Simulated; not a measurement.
Runs of the program on LiO. It takes space group P4/mmm (No. 123, tetragonal). Conventional cell: a = 2.672 Å, b = 2.672 Å, c = 2.132 Å, α = 90.00°, β = 90.00°, γ = 90.00°. O (site symmetry 4/mmm) is surrounded by 2 O at 2.13 Å and 8 Li at 2.17 Å. Li (site symmetry 4/mmm) is surrounded by 2 Li at 2.13 Å and 8 O at 2.17 Å. The cell comes from a database or a generator and needn't be the stable form of this composition.

```csv
level,cutoff (eV),gap on the mesh (eV),pressure (GPa)
PBE,420,none,-1.4
PBEsol,420,none,(a)
LDA,420,none,-10.9
RPBE,420,none,(b)
r2SCAN,500,none,-5.7
BLYP,420,none,1.2
revPBE,420,none,2.2
```

Alike in all rows: task band structure; potentials or basis built-in PAW; no spin polarisation; cell as given; k mesh 10 × 10 × 12; smearing fermi-dirac 0.05 eV.

Fill in the values left out.

(a) -5.6; (b) 3.0.

Caveats: an odd number of electrons without spin polarisation forces a metal; a magnetic or distorted state may lie lower; the PAW data sets come from PBE, with cores solved anew for the run's functional, which leaves a small shift of forces and pressure (some runs).

A gap of «none» marks a metal or a gap under the smearing width.

Run times: 7 timed runs behind this (inputs of 2 atoms) took 0.72 to 1.3 s of wall time each (median 0.85 s), on 2 threads of Intel Xeon 6975P-C (Granite Rapids). Of these: LDA band structure, 0.72 s; r2SCAN band structure, 1.3 s. This isn't a like-for-like benchmark. The hosts were shared, so the times are rough. The program was a development build.
